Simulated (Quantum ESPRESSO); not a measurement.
Runs of Quantum ESPRESSO 7.5 on NiTe2 (Melonite). It takes space group P-3m1 (No. 164, trigonal). Conventional cell: a = 3.861 Å, b = 3.861 Å, c = 5.297 Å, α = 90.00°, β = 90.00°, γ = 120.00°. Te (site symmetry 3m) has 3 Ni at 2.59 Å as nearest neighbours. Ni (site symmetry -3m) is surrounded by 6 Te at 2.59 Å. 

```csv
task,level,potentials or basis,cell,form of the LDA correlation,gap on the mesh (eV),pressure (GPa),moment (μB),largest force (eV/Å)
single point,PBEsol,GBRV 1.5 PBEsol,as given,-,none,-2.3,0.00,0.07
single point,PBEsol,GBRV 1.5 PBEsol,"atoms moved at random, drawn with an rms of 0.05 Å",-,none,-2.3,0.00,0.56
band structure,LDA,GBRV 1.5 LDA,as given,PZ81,none,(a),0.00,0.21
band structure,PBEsol,GBRV 1.5 PBEsol,as given,-,none,-2.3,0.00,0.07
```

Alike in all rows: spin collinear, ferromagnetic start; k mesh 8 × 8 × 5; cutoff (eV) 612; smearing fermi-dirac 0.05 eV.

Fill in the values left out.

(a) -4.3.

Caveats: some levels on the path didn't converge (some runs); spin-orbit coupling is left out, which moves the levels of the heavy elements (some runs).

A k mesh can miss the band edges, and the runs leave out spin-orbit coupling on Te.

A gap of «none» marks a metal or a gap under the smearing width.

Wall time of the runs with 3 atoms in the input: PBEsol band structure, 3.6 min; LDA band structure, 3.8 min; PBEsol single point (2 runs), 2.7 to 7.2 min each. They ran on 2 MPI ranks of Intel Xeon at 2.5 GHz (Skylake/Cascade Lake). The times give a sense of scale, and aren't a controlled comparison. The hosts were shared with other jobs, which can slow a run.
